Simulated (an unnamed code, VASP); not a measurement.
Two plane-wave programs on Sr3SnO

File INCAR:

```
AGGAC = 1.0 ; AGGAX = 1.0
ALDAC = 0.0 ; ALDAX = 1.0
ALGO = Normal ; EDIFF = 1E-7
EDIFFG = -0.01 ; ENCUT = 600
GGA = B5 ; IBRION = 2
ISIF = 3 ; ISMEAR = -1
LASPH = True ; LCHARG = False
LREAL = False ; LWAVE = False
NELM = 100 ; NSW = 40
PREC = Accurate ; SIGMA = 0.05
```

KPOINTS

```
k-points
0
Gamma
  5 5 5
```

File POSCAR:

```
Sr3SnO
1.0
    5.1200000000      0.0000000000      0.0000000000
    0.0000000000      5.1200000000      0.0000000000
    0.0000000000      0.0000000000      5.1200000000
Sn Sr O
1 3 1
Direct
    0.0000000000      0.0000000000      0.0000000000
    0.5000000000      0.5000000000      0.0000000000
    0.5000000000      0.0000000000      0.5000000000
    0.0000000000      0.5000000000      0.5000000000
    0.5000000000      0.5000000000      0.5000000000
```

Contents of input.yaml:

```yaml
crystal:
  lattice:
    - [5.12, 0.0, 0.0]
    - [0.0, 5.12, 0.0]
    - [0.0, 0.0, 5.12]
  atoms:
    - { symbol: Sn, position: [0.0, 0.0, 0.0] }
    - { symbol: Sr, position: [0.5, 0.5, 0.0] }
    - { symbol: Sr, position: [0.5, 0.0, 0.5] }
    - { symbol: Sr, position: [0.0, 0.5, 0.5] }
    - { symbol: O, position: [0.5, 0.5, 0.5] }
hamiltonian:
  xc: blyp
  pseudopotentials: { kind: paw }
kpoints:
  mp_grid: { grid: [5, 5, 5] }
scf:
  occupations: { method: fermi_dirac, width: 0.05 }
output:
  forces: true
  stress: true
relax:
  f_tol: 0.01
  max_steps: 40
  cell: { stress_tol: 0.05 }
```

Alike in both runs: task relaxation of cell and atoms; functional BLYP; k mesh 5 × 5 × 5; occupations fermi-dirac, width 0.05 eV; no spin polarisation.

|  | VASP | unnamed code |
| --- | --- | --- |
| version | VASP 6.6.1 | unnamed code |
| potentials or method | VASP PAW PBE potentials, release 64 (Sn_d, Sr_sv, O) | unnamed-code PAW |
| plane-wave cutoff (eV) | 600 | 420 |
| valence electrons in the cell | 50 | 50 |

|  | VASP | unnamed code | unnamed code less VASP |
| --- | --- | --- | --- |
| relaxed volume (Å³/atom) | 28.80 | 28.69 | -0.109 |
| relaxed cell length with the largest relative difference (Å) | 5.242 | 5.235 | -0.0066 |
| energy change over the relaxation (meV/atom) | -20 | -17 | +2.3 |

Caveats: the PAW data sets were made with another functional, which shifts forces and pressure a little (VASP); the plane-wave basis is chosen anew once the cell has moved, so the energies of steps on either side of that aren't comparable (unnamed code); the PAW data sets come from PBE, with cores solved anew for the run's functional, which leaves a small shift of forces and pressure (unnamed code). BLYP gives volumes clearly too large for solids. Zero-point motion and thermal expansion aren't in these numbers.

How long it took:

- unnamed code: 20 s of wall time on 2 threads of an Intel Xeon at 2.5 GHz (Skylake/Cascade Lake), started by `dft run input.yaml --threads 2 --pin off --max-ram 5632MiB --backend cpu --events-out ev --progress --plain --runs-dir out`.

Each run was timed once on a host shared with other jobs, which can slow it. The unnamed code's time covers its whole relaxation, of 7 steps. The unnamed code was a development build. These times show the scale of the cost.
